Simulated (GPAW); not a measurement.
# TiSi (Cmmm) in GPAW: a series of runs, part 2 of 2

GPAW 26.7.0.

## Step 3: Fermi surface, PW91

File run.py:

```python
import json
import numpy as np
import spglib
from ase import Atoms
from ase.dft.bandgap import bandgap
from ase.io import read, write
from ase.units import GPa
from gpaw import GPAW, PW, setup_paths

setup_paths.insert(0, '.')

atoms = read('TiSi.cif')
cell, positions, numbers = spglib.find_primitive(
    (atoms.cell[:], atoms.get_scaled_positions(), atoms.numbers), symprec=1e-4)
atoms = Atoms(numbers, cell=cell, scaled_positions=positions, pbc=True)

calc = GPAW(mode=PW(510),
            xc='GGA_X_PW91+GGA_C_PW91',
            kpts={'size': (5, 5, 4), 'gamma': True},
            occupations={'name': 'fermi-dirac', 'width': 0.01},
            nbands=18,
            convergence={'density': 1e-05, 'energy': 1e-05},
            maxiter=150,
            txt='gpaw.txt')
atoms.calc = calc
energy = atoms.get_potential_energy()
forces = atoms.get_forces()
stress = atoms.get_stress()
calc.write('gs.gpw')
write('result.traj', atoms)
print(f'Energy: {energy:.6f} eV')
print('Forces (eV/A):')
print(forces.round(4))
print('Stress (GPa):', (stress / GPa).round(3))
print('Fermi level:', round(calc.get_fermi_level(), 4), 'eV')
print(f'Gap: {bandgap(calc)[0]:.4f} eV, direct: {bandgap(calc, direct=True)[0]:.4f} eV')

size = (8, 8, 6)
dense = calc.fixed_density(kpts={'size': size, 'gamma': True}, update_fermi_level=True,
                           convergence={'bands': 'CBM+2.0', 'eigenstates': 1e-7}, txt='dense.txt')
ef = dense.get_fermi_level()
index = np.round(dense.get_bz_k_points() * size).astype(int) % size
recip = 2 * np.pi * atoms.cell.reciprocal()
sheets = []
for s, e_kn in enumerate(dense.eigenvalues()):
    for n in range(e_kn.shape[1] - 2):
        if e_kn[:, n].min() < ef < e_kn[:, n].max():
            e = np.empty(size)
            e[tuple(index.T)] = e_kn[dense.get_bz_to_ibz_map(), n] - ef
            de = np.array([(np.roll(e, -1, c) - np.roll(e, 1, c)) * size[c] / 2 for c in range(3)])
            v = np.linalg.norm(np.einsum('vc,cxyz->vxyz', np.linalg.inv(recip), de), axis=0)
            w = np.exp(-(e / 0.1)**2) / (0.1 * np.pi**0.5)
            sheets.append({'spin': s, 'band': n, 'filled': (e < 0).mean(), 'dos': w.mean(), 'bottom': e.min(), 'top': e.max(),
                           'velocity': (w * v).sum() / w.sum() * 1.519267e5, 'slice': e[:, :, 0].round(3).tolist()})
            print(f'spin {s} band {n}: filled share {sheets[-1]["filled"]:.3f}, from {e.min():.3f} to {e.max():.3f} eV,',
                  f'{w.mean():.3f} states/eV, mean velocity {sheets[-1]["velocity"]:.3e} m/s')
print('Fermi level on the dense mesh:', round(ef, 4), 'eV,', len(sheets), 'sheets')
json.dump({'ef': ef, 'sheets': sheets}, open('fermi.json', 'w'))
```

File TiSi.cif:

```cif
data_TiSi
_cell_length_a 3.63235600
_cell_length_b 4.23524800
_cell_length_c 3.80393400
_cell_angle_alpha 90.00000000
_cell_angle_beta 90.00000000
_cell_angle_gamma 90.00000000
_space_group_name_H-M_alt 'Cmmm'
_space_group_name_Hall '-C 2 2'
_space_group_IT_number 65
loop_
_space_group_symop_operation_xyz
'x,y,z'
'-x,-y,-z'
'-x,-y,z'
'x,y,-z'
'x,-y,-z'
'-x,y,z'
'-x,y,-z'
'x,-y,z'
'x+1/2,y+1/2,z'
'-x+1/2,-y+1/2,-z'
'-x+1/2,-y+1/2,z'
'x+1/2,y+1/2,-z'
'x+1/2,-y+1/2,-z'
'-x+1/2,y+1/2,z'
'-x+1/2,y+1/2,-z'
'x+1/2,-y+1/2,z'
loop_
_atom_site_label
_atom_site_type_symbol
_atom_site_symmetry_multiplicity
_atom_site_Wyckoff_symbol
_atom_site_fract_x
_atom_site_fract_y
_atom_site_fract_z
_atom_site_occupancy
Ti1 Ti 2 b 0.5000000000 0.0000000000 0.0000000000 1
Si1 Si 2 d 0.0000000000 0.0000000000 0.5000000000 1
```

Potentials or basis: PAW data sets generated in the run's folder for this functional, pw.

Command:

```bash
$ gpaw-setup -f GGA_X_PW91+GGA_C_PW91 Si Ti
$ OMP_NUM_THREADS=1 python run.py
```

gpaw.txt:

```text
__  _  _
 | _ |_)|_||  |
 |__||  | ||/\| - 26.7.0

Input parameters:
  mode=PW(ecut=510.0),
  convergence={'density': 1e-05, 'energy': 1e-05},
  kpts=MonkhorstPack(size=(5, 5, 4), gamma=True),
  maxiter=150,
  nbands=18,
  occupations=Occupations(name='fermi-dirac', width=0.01),
  xc=XC(name='GGA_X_PW91+GGA_C_PW91')

Diagonalizing LCAO Hamiltonian
Converting LCAO to pw mode

       Si

           Ti

Atoms  # Å, Bohr magnetons
|   | symbol |        x |        y |        z |    initial magnetic moments |
|---|--------|----------|----------|----------|-----------------------------|
| 0 |     Ti | 1.816178 | 0.000000 | 0.000000 | ( 0.0000,  0.0000,  0.0000) |
| 1 |     Si | 0.000000 | 0.000000 | 1.901967 | ( 0.0000,  0.0000,  0.0000) |

Unit cell  # Å
| periodic |        x |         y |        z |  lengths |    angles |
|----------|----------|-----------|----------|----------|-----------|
|      yes | 1.816178 | -2.117624 | 0.000000 | 2.789773 | 90.000000 |
|      yes | 1.816178 |  2.117624 | 0.000000 | 2.789773 | 90.000000 |
[... 160 lines left out ...]

Converged in 11 steps
Energy contributions relative to reference atoms: (reference = -31121.043860)

Energy contributions:
  Kinetic:          13.002970
  Coulomb:         -10.555230
  Zero:             -0.082268
  External:          0.000000
  Xc:              -15.334928
  Entropy:          -0.002219
  Spinorbit:         0.000000
  ----------------------------
  Free energy:     -12.971675
  Extrapolated:    -12.970565

dipole moment: (-7.900666, 0.000000, -12.065260)  # |e|*Ang

Fermi level: 9.692
Eigenvalues  # (at kpt = [0.000, 0.000, 0.000])
| band index |      eig [eV] | occ [0-2] |
|------------|---------------|-----------|
|          0 |       -46.857 |     2.000 |
|          1 |       -23.306 |     2.000 |
|          2 |       -22.883 |     2.000 |
|          3 |       -22.825 |     2.000 |
|          4 |        -1.868 |     2.000 |
|          5 |         7.435 |     2.000 |
[... 8 lines left out ...]
|         14 |        18.286 |     0.000 |
|         15 |        22.281 |     0.000 |
|        ... |               |           |
|         17 |        27.411 |     0.000 |

No gap
No difference between direct/indirect transitions

Forces  # eV/Ang
|        x |       y |       z |
|----------|---------|---------|
| -0.00000 | 0.00000 | 0.00000 |  # Ti   0
| -0.00000 | 0.00000 | 0.00000 |  # Si   1

Stress tensor  # eV/Ang^3
|         x |        y |        z |
|-----------|----------|----------|
| -0.022842 | 0.000000 | 0.000000 |
|  0.000000 | 0.003335 | 0.000000 |
|  0.000000 | 0.000000 | 0.012300 |

# Writing to gs.gpw (mode='')
```

stdout:

```text
Energy: -12.970565 eV
Forces (eV/A):
[[-0.  0.  0.]
 [-0.  0.  0.]]
Stress (GPa): [-3.66   0.534  1.971  0.     0.     0.   ]
Fermi level: 9.692 eV
Gap: 0.0000 eV, direct: 0.0000 eV
spin 0 band 7: filled share 0.930, from -3.166 to 0.759 eV, 0.457 states/eV, mean velocity 2.344e+05 m/s
spin 0 band 8: filled share 0.055, from -0.861 to 2.116 eV, 0.172 states/eV, mean velocity 2.406e+05 m/s
spin 0 band 9: filled share 0.013, from -0.319 to 2.608 eV, 0.082 states/eV, mean velocity 2.421e+05 m/s
Fermi level on the dense mesh: 9.8219 eV, 3 sheets
```

What came out:

```yaml
Free_energy: -12.9717 eV
Pressure: 0.4 GPa
Band_gap_on_the_k_mesh: none (metal or under the smearing width)
```

Stress tensor (GPa, compression positive):
```
 3.66  0.00  0.00
 0.00 -0.53  0.00
 0.00  0.00 -1.97
```

Levels at points of the mesh, in eV from the Fermi level:
| k point | band 6 | band 7 | band 8 | band 9 | band 10 | band 11 |
| --- | --- | --- | --- | --- | --- | --- |
| (0.00, 0.00, 0.00) | -2.26 | -1.53 | -1.03 | 1.76 | 2.42 | 2.98 |
| (0.00, 0.00, 0.50) | -6.33 | -0.74 | 0.69 | 0.72 | 1.79 | 3.07 |

Caveat: the k mesh is coarse (spacing up to 0.46 Å⁻¹), so the values aren't converged; the cutoff is short for stress and forces, so pressures can be off by a GPa or more.

## Step 4: Density of states, LDA

File run.py:

```python
import numpy as np
from ase.dft.bandgap import bandgap
from ase.io import write
from ase.spacegroup import crystal
from ase.units import GPa
from gpaw import GPAW, PW

# Ti 2b
# Si 2d
atoms = crystal(['Ti', 'Si'],
                basis=[[0.5, 0.0, 0.0],
                       [0.0, 0.0, 0.5]],
                spacegroup=65, setting=1,  # Cmmm
                cellpar=[3.632356, 4.235248, 3.803934, 90.0, 90.0, 90.0],
                primitive_cell=True)

calc = GPAW(mode=PW(510),
            xc='LDA',
            kpts={'size': (6, 6, 4), 'gamma': True},
            occupations={'name': 'fermi-dirac', 'width': 0.01},
            nbands=15,
            convergence={'density': 1e-05, 'energy': 1e-05},
            maxiter=75,
            txt='gpaw.txt')
atoms.calc = calc
energy = atoms.get_potential_energy()
forces = atoms.get_forces()
stress = atoms.get_stress()
calc.write('gs.gpw')
write('result.traj', atoms)
print(f'Energy: {energy:.6f} eV')
print('Forces (eV/A):')
print(forces.round(4))
print('Stress (GPa):', (stress / GPa).round(3))
print('Fermi level:', round(calc.get_fermi_level(), 4), 'eV')
print(f'Gap: {bandgap(calc)[0]:.4f} eV, direct: {bandgap(calc, direct=True)[0]:.4f} eV')

dense = calc.fixed_density(kpts={'size': (9, 9, 6), 'gamma': True}, update_fermi_level=True,
                           nbands=24, convergence={'bands': 'CBM+6.0', 'eigenstates': 1e-6}, txt='dos.txt')
ef = dense.get_fermi_level()
dos = dense.dos(shift_fermi_level=False)
energies = np.linspace(ef - 14, ef + 6, 401)
spins = [None]
columns = [energies] + [dos.raw_dos(energies, spin=s, width=0.2) for s in spins]
for symbol, l in [('Si', 0), ('Si', 1), ('Si', 2), ('Ti', 0), ('Ti', 1), ('Ti', 2)]:
    for s in spins:
        columns.append(sum(dos.raw_pdos(energies, a=a.index, l=l, spin=s, width=0.2)
                           for a in atoms if a.symbol == symbol))
np.savetxt('dos.dat', np.array(columns).T, fmt='%.4f')
print('Fermi level on the dense mesh:', round(ef, 4), 'eV')
```

Potentials or basis: the program's PAW data sets (release 1.2.1) made for this functional, pw.

Command:

```bash
$ OMP_NUM_THREADS=1 python run.py
```

Hardware: 1 thread of Arm Neoverse V2, shared host.

The run converged. Its results:

| Property | Result |
| --- | --- |
| Free energy | -14.5866 eV |
| Pressure | -7.6 GPa |
| Band gap on the k mesh | none (metal or under the smearing width) |
| Density of states at the Fermi level | 1.48 states/eV per cell |

Stress tensor (GPa, compression positive):
```
-7.68  0.00  0.00
 0.00 -7.71  0.00
 0.00  0.00 -7.52
```

Levels at points of the mesh, in eV from the Fermi level:
```tsv
k point	band 5	band 6	band 7	band 8	band 9	band 10	band 11
(0.00, 0.00, 0.00)	-11.57	-2.28	-1.52	-1.01	1.76	2.40	2.96
(0.00, 0.00, 0.50)	-10.22	-6.32	-0.71	0.67	0.70	1.76	3.03
(0.50, 0.00, 0.00)	-7.51	-6.18	-2.74	-0.73	1.71	2.41	4.36
(0.50, 0.00, 0.50)	-7.81	-4.64	-2.44	-1.60	1.48	1.87	1.92
(0.50, 0.50, 0.00)	-5.71	-3.61	-1.39	-1.16	-0.76	-0.21	2.87
(0.50, 0.50, 0.50)	-4.72	-3.70	-3.25	-3.08	2.23	2.75	2.81
```

States per cell in windows of 1 eV (zero at the Fermi level; states under -8 eV left out):
| from (eV) | total |
| --- | --- |
| -8.0 | 0.48 |
| -7.0 | 0.25 |
| -6.0 | 0.43 |
| -5.0 | 0.65 |
| -4.0 | 1.24 |
| -3.0 | 1.15 |
| -2.0 | 0.94 |
| -1.0 | 1.62 |
| 0.0 | 1.41 |
| 1.0 | 2.37 |
| 2.0 | 1.87 |
| 3.0 | 1.76 |
| 4.0 | 1.09 |
| 5.0 | 1.02 |

Caveat: the k mesh is coarse (spacing up to 0.41 Å⁻¹), so the values aren't converged; the cutoff is short for stress and forces, so pressures can be off by a GPa or more.
